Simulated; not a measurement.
# CsNbF6: a short molecular-dynamics run, part 2 of 2

A trajectory of CsNbF6, a database structure with 8 atoms that was not relaxed first: 40 steps of 1 fs under a Langevin thermostat and barostat at 300 K and 0 GPa.

DFT PBE, plane waves, PAW, scalar-relativistic, no spin polarisation. Earlier steps stand in the parts before.

## 4. Frames and traces

The trajectory, every 3 steps (energies from step 0); msd is the mean square displacement from the start, the centre of mass held:

```csv
time (fs),T (K),potential energy change (meV/atom),conserved energy change (meV/atom),volume (Å³/atom),pressure (GPa),msd F (Å²),msd Cs (Å²),msd Nb (Å²)
0.0,262,0.0,0.00,18.09,7.5,0.000,0.000,0.000
3.0,213,-4.1,-0.03,18.18,6.8,0.000,0.000,0.000
6.0,258,-14.9,-0.11,18.40,4.8,0.001,0.000,0.000
9.0,253,-22.1,-0.14,18.74,2.0,0.003,0.000,0.000
12.0,254,-19.8,-0.16,19.15,-0.8,0.005,0.000,0.001
15.0,210,-9.8,-0.07,19.51,-2.9,0.008,0.000,0.001
18.0,199,-0.1,-0.02,19.76,-4.0,0.010,0.001,0.001
21.0,226,2.9,-0.01,19.88,-4.3,0.013,0.001,0.001
24.0,309,-1.4,-0.03,19.92,-3.6,0.016,0.001,0.001
27.0,352,-9.0,-0.07,19.88,-2.3,0.019,0.001,0.001
30.0,384,-14.7,-0.13,19.77,-0.4,0.022,0.002,0.001
33.0,354,-12.9,-0.10,19.65,1.8,0.026,0.002,0.001
36.0,335,-5.4,-0.07,19.61,3.7,0.030,0.003,0.001
39.0,255,2.3,-0.01,19.68,4.7,0.035,0.003,0.001
40.0,229,3.7,0.00,19.74,4.8,0.036,0.003,0.001
```

time (fs), T (K) and a bar:
```
      0.0        262 ##########
      2.0        210 #
      3.0        213 #
      5.0        253 ########
      7.0        247 #######
      9.0        253 ########
     10.0        270 ###########
     12.0        254 ########
     14.0        232 ####
     16.0        216 ##
     17.0        216 ##
     19.0        206 
     21.0        226 ###
     23.0        245 #######
     24.0        309 #################
     26.0        345 #######################
     28.0        357 #########################
     30.0        384 ##############################
     31.0        367 ###########################
     33.0        354 #########################
     35.0        329 #####################
     37.0        297 ###############
     38.0        272 ###########
     40.0        229 ####
```

Pair distribution over the second half of the run:

```csv
r (Å),g F–F
0.68,0.00
0.84,0.00
1.00,0.00
1.16,0.00
1.32,0.00
1.48,0.00
1.64,0.00
1.80,0.00
1.96,0.00
2.12,0.00
2.28,0.00
2.44,0.28
2.60,3.27
```

## 5. Positions and forces

Positions (Å) and forces (eV/Å):

```xyz
8
Lattice="3.939 2.274 2.725 -3.939 2.274 2.725 0.000 -4.549 2.725" Properties=species:S:1:pos:R:3:forces:R:3 pbc="T T T" time_fs=5.0 T=253 dE=-0.0903
Cs   -0.001    0.007   -0.003    0.024   -0.005    0.012
F    -1.488    0.411    2.999   -0.494    0.156   -0.436
F     0.374   -1.466    2.974    0.194   -0.891   -0.612
F     1.106    1.034    2.983    0.714    0.807   -0.747
F     1.473   -0.411    5.200    0.785   -0.244    0.634
F    -0.395    1.458    5.191   -0.240    1.102    0.795
F    -1.097   -1.090    5.193   -0.267   -0.341    0.351
Nb    0.011    0.003    4.093   -0.717   -0.584    0.003
8
Lattice="3.979 2.297 2.752 -3.979 2.297 2.752 0.000 -4.594 2.752" Properties=species:S:1:pos:R:3:forces:R:3 pbc="T T T" time_fs=10.0 T=270 dE=-0.1804
Cs   -0.003    0.010   -0.007    0.046   -0.005    0.025
F    -1.525    0.430    3.039    0.436   -0.073    0.163
F     0.365   -1.480    2.983   -0.024   -0.172   -0.002
F     1.156    1.012    3.000    0.081    0.335   -0.131
F     1.498   -0.429    5.263    0.045   -0.059    0.126
F    -0.408    1.469    5.253    0.005    0.455    0.289
F    -1.135   -1.121    5.253    0.519    0.357   -0.333
Nb    0.022    0.006    4.139   -1.108   -0.838   -0.137
8
Lattice="4.023 2.323 2.783 -4.023 2.323 2.783 0.000 -4.646 2.783" Properties=species:S:1:pos:R:3:forces:R:3 pbc="T T T" time_fs=15.0 T=210 dE=-0.0783
Cs   -0.003    0.014   -0.009    0.053   -0.004    0.040
F    -1.557    0.447    3.085    1.129   -0.233    0.579
F     0.355   -1.506    3.000   -0.198    0.554    0.596
F     1.210    0.986    3.015   -0.572   -0.109    0.484
F     1.536   -0.446    5.330   -0.769    0.163   -0.414
F    -0.419    1.493    5.320    0.281   -0.293   -0.269
F    -1.164   -1.148    5.302    1.022    0.795   -0.701
Nb    0.028    0.007    4.191   -0.946   -0.873   -0.315
8
Lattice="4.047 2.337 2.800 -4.047 2.337 2.800 0.000 -4.673 2.800" Properties=species:S:1:pos:R:3:forces:R:3 pbc="T T T" time_fs=20.0 T=222 dE=0.0234
Cs   -0.003    0.015   -0.011    0.054   -0.001    0.043
F    -1.558    0.454    3.126    1.235   -0.229    0.598
F     0.339   -1.524    3.012   -0.236    0.827    0.830
F     1.249    0.947    3.021   -0.846   -0.214    0.727
F     1.564   -0.461    5.371   -1.207    0.279   -0.682
F    -0.419    1.504    5.356    0.422   -0.613   -0.499
F    -1.176   -1.163    5.316    1.194    0.928   -0.759
Nb    0.031    0.005    4.219   -0.616   -0.978   -0.257
8
Lattice="4.051 2.339 2.802 -4.051 2.339 2.802 0.000 -4.678 2.802" Properties=species:S:1:pos:R:3:forces:R:3 pbc="T T T" time_fs=25.0 T=320 dE=-0.0301
Cs   -0.002    0.016   -0.012    0.048   -0.002    0.042
F    -1.534    0.450    3.156    0.847   -0.065    0.300
F     0.317   -1.525    3.025   -0.166    0.609    0.686
F     1.266    0.894    3.021   -0.736   -0.012    0.607
F     1.572   -0.474    5.375   -1.210    0.266   -0.624
F    -0.410    1.500    5.360    0.421   -0.515   -0.413
F    -1.173   -1.168    5.293    1.060    0.782   -0.532
Nb    0.031    0.000    4.225   -0.265   -1.063   -0.065
8
Lattice="4.041 2.333 2.796 -4.041 2.333 2.796 0.000 -4.667 2.796" Properties=species:S:1:pos:R:3:forces:R:3 pbc="T T T" time_fs=30.0 T=384 dE=-0.1176
Cs    0.000    0.017   -0.012    0.040   -0.010    0.045
F    -1.500    0.441    3.180    0.015    0.248   -0.307
F     0.286   -1.513    3.030   -0.024    0.006    0.239
F     1.273    0.840    3.017   -0.399    0.335    0.251
F     1.560   -0.484    5.343   -0.789    0.114   -0.243
F    -0.399    1.476    5.343    0.325   -0.054   -0.062
F    -1.154   -1.165    5.244    0.606    0.319   -0.030
Nb    0.030   -0.009    4.216    0.226   -0.959    0.106
8
Lattice="4.031 2.327 2.788 -4.031 2.327 2.788 0.000 -4.654 2.788" Properties=species:S:1:pos:R:3:forces:R:3 pbc="T T T" time_fs=35.0 T=329 dE=-0.0667
Cs    0.002    0.020   -0.013    0.030   -0.024    0.060
F    -1.462    0.439    3.191   -0.906    0.591   -0.961
F     0.261   -1.506    3.037    0.102   -0.664   -0.282
F     1.284    0.792    3.015   -0.065    0.641   -0.110
F     1.535   -0.491    5.307   -0.074   -0.125    0.326
F    -0.384    1.446    5.326    0.188    0.532    0.370
F    -1.126   -1.151    5.198   -0.128   -0.401    0.652
Nb    0.031   -0.022    4.208    0.853   -0.549   -0.055
8
Lattice="4.039 2.332 2.794 -4.039 2.332 2.794 0.000 -4.664 2.794" Properties=species:S:1:pos:R:3:forces:R:3 pbc="T T T" time_fs=40.0 T=229 dE=0.0293
Cs    0.002    0.024   -0.015    0.024   -0.036    0.084
F    -1.441    0.455    3.211   -1.338    0.757   -1.289
F     0.240   -1.523    3.059    0.138   -0.826   -0.469
F     1.304    0.758    3.022   -0.050    0.668   -0.168
F     1.509   -0.499    5.296    0.637   -0.346    0.857
F    -0.373    1.426    5.339    0.130    0.818    0.595
F    -1.106   -1.148    5.185   -0.702   -0.910    1.129
Nb    0.031   -0.033    4.221    1.162   -0.124   -0.738
```

## 6. Results

This closing draws on all 2 parts. Changes of volume or cell count from the first structure of part 1.

| quantity | value |
| --- | --- |
| length | 40 steps of 1 fs |
| temperature, first and last step | 262 and 229 K |
| temperature, second half | mean 310 K, from 222 to 384 K |
| potential energy, second half | -5 meV/atom from the start |
| largest change of the conserved energy | 0.16 meV/atom |
| volume, first and last step | 18.09 and 19.74 Å³/atom |
| mean square displacement, second half | F 0.023, Cs 0.002, Nb 0.001 Å² |

What this shows: Against a set 300 K the second half averages 310 K with a spread of 55 K (in equilibrium 8 atoms would scatter by about 87 K, over a far longer run). The conserved energy strays from its start by at most 0.16 meV/atom, 0.5 % of the mean kinetic energy, so a step of 1 fs is short enough over this time. The farthest move is 0.36 Å, against a mean nearest distance of 1.9 Å at the start: no atom has changed site so far. The volume changes by +9.1 % from first to last step, and is still moving at the end, so it is no equilibrium value. A run of 40 fs with 8 atoms shows the motion but fixes no equilibrium value.

Run time: the run behind this (8 atoms in its input) took 2 min of wall time on 2 threads of Arm Neoverse V2. Command: `dft run input.yaml --threads 2 --pin off --max-ram 2560MiB --backend cpu --events-out ev --progress --plain --runs-dir out`. The host was shared, and the program was a development build.
